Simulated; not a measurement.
GeSe2: Field gradients at the nuclei

The cell is a COD entry, its atoms then relaxed with PBE in this cell.

```cif
data_GeSe2
_symmetry_space_group_name_H-M 'I-4'
_symmetry_Int_Tables_number 82
_cell_length_a 5.5073
_cell_length_b 5.5073
_cell_length_c 9.9374
_cell_angle_alpha 90.000
_cell_angle_beta 90.000
_cell_angle_gamma 90.000
loop_
_atom_site_label
_atom_site_type_symbol
_atom_site_symmetry_multiplicity
_atom_site_Wyckoff_symbol
_atom_site_fract_x
_atom_site_fract_y
_atom_site_fract_z
Ge1 Ge 2 b 0.0000 0.0000 0.5000
Ge2 Ge 2 d 0.5000 0.0000 0.2500
Se Se 8 g 0.2710 0.7501 0.6251
```

One atom of each set is listed; the run and its k-mesh use a cell of 6 atoms with edges of 6.31, 6.31, 6.31 Å.

The numbers come from a DFT calculation (PBE, plane waves and PAW (field gradients read without the response of the frozen cores, which leaves them typically 4 to 6 % off), scalar-relativistic, 420 eV cutoff, Γ-centred 7×7×7 k-points, Fermi–Dirac smearing 0.02 eV).

C_Q = eQV_zz/h, which is 24.18 MHz for Q = 1 b and V_zz = 10²¹ V/m²; η = (V_xx − V_yy)/V_zz. ν_Q = 3|C_Q|/[2I(2I − 1)].

⁷³Ge: I = 9/2, Q = -196.0 mb. Q values from Pyykkö, Mol. Phys. 116, 1328 (2018).

```tsv
site	atoms	first shell	C_Q (MHz)	η	ν_Q (MHz)
Ge1	1	4 Se at 2.38 Å	-5.74	0.00	0.239
Ge2	1	4 Se at 2.38 Å	-5.82	0.00	0.242
```

An axis of threefold or higher order runs through Ge1 and Ge2, so V_zz lies along it and η is zero.

Se has no stable isotope with a ground-state quadrupole moment in the table, so these sites are left out.

Time and hardware: the run behind this (6 atoms in its input) took 84 s (wall time) on one thread of Intel Xeon Platinum 8375C (Ice Lake), with a peak memory of 0.75 GiB. Launch command: `dft run input.yaml --threads 1 --pin off --max-ram 3072MiB --backend cpu --events-out ev --progress --plain --runs-dir out`. The host was shared, so the time is rough. The program was a development build.
